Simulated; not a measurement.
**BaSrO2 under changes of volume**

One of the cells (19.780 Å³/atom); the others are scaled copies at fixed shape and fractional positions:

```xyz
4
Lattice="1.9106 1.1031 6.2570 -1.9106 1.1031 6.2570 0.0000 -2.2061 6.2570" Properties=species:S:1:pos:R:3 pbc="T T T"
Ba    0.0000    0.0000    0.0000
Sr    0.0000    0.0000    9.3855
O     0.0000    0.0000    4.5895
O     0.0000    0.0000   14.1815
```

The cell comes from a database or a generator and needn't be the stable form of this composition.

| Item | Value |
| --- | --- |
| Program | unnamed code |
| Functional | PBE |
| Potentials or basis | built-in PAW |
| Cutoff | 420 eV (not typed: the program's choice for these potentials) |
| k mesh | 8 × 8 × 8 |
| Occupations | fermi-dirac, width 0.05 eV |
| Spin | no spin polarisation |

```tsv
volume (Å³/atom)	energy over the lowest point (meV/atom)	pressure (GPa)	gap on the mesh (eV)	largest force (eV/Å)
18.593	10.96	4.1	2.58	0.061
18.989	3.26	2.2	2.62	0.084
19.384	0.00	0.5	2.65	0.104
19.780	0.69	-1.0	2.67	0.123
20.176	?	?	?	?
20.571	12.29	-3.6	2.71	0.154
20.967	22.50	-4.7	2.72	0.167
```

What does the run at 20.176 Å³/atom give?

Energy over the lowest point 4.91 meV/atom; pressure -2.4 GPa; gap on the mesh 2.70 eV; largest force 0.139 eV/Å.

Worked out: A Birch-Murnaghan fit of order 3 (a polynomial in V^(-2/3)) to the other rows has its minimum at 19.51 Å³/atom with B0 = V·E''(V) = 76 GPa and B' = 4.6 at fixed shape and positions, which overstates the stiffness. It gives 4.92 meV/atom at 20.176 Å³/atom, against the run's 4.91, and -dE/dV = -2.4 GPa, against -2.4. A parabola through the other rows of the gap, of slope 0.906 eV per unit of ln V there, gives 2.69 eV, against the run's 2.70.

Energies are extrapolated to zero smearing.

Caveats: spin-orbit coupling is left out, which moves the levels of the heavy elements.

A mesh can miss the band edges.

Time and hardware: 7 timed runs behind this (PBE single point; inputs of 4 atoms) took 2.6 to 3.4 s of wall time each (median 2.6 s), on 2 threads of Intel Xeon at 2.6 GHz (Ice Lake). Launch command: `dft run input.yaml --threads 2 --pin off --max-ram 5120MiB --backend cpu --events-out ev --progress --plain --runs-dir out`. The hosts were shared with other jobs. The program was a development build.
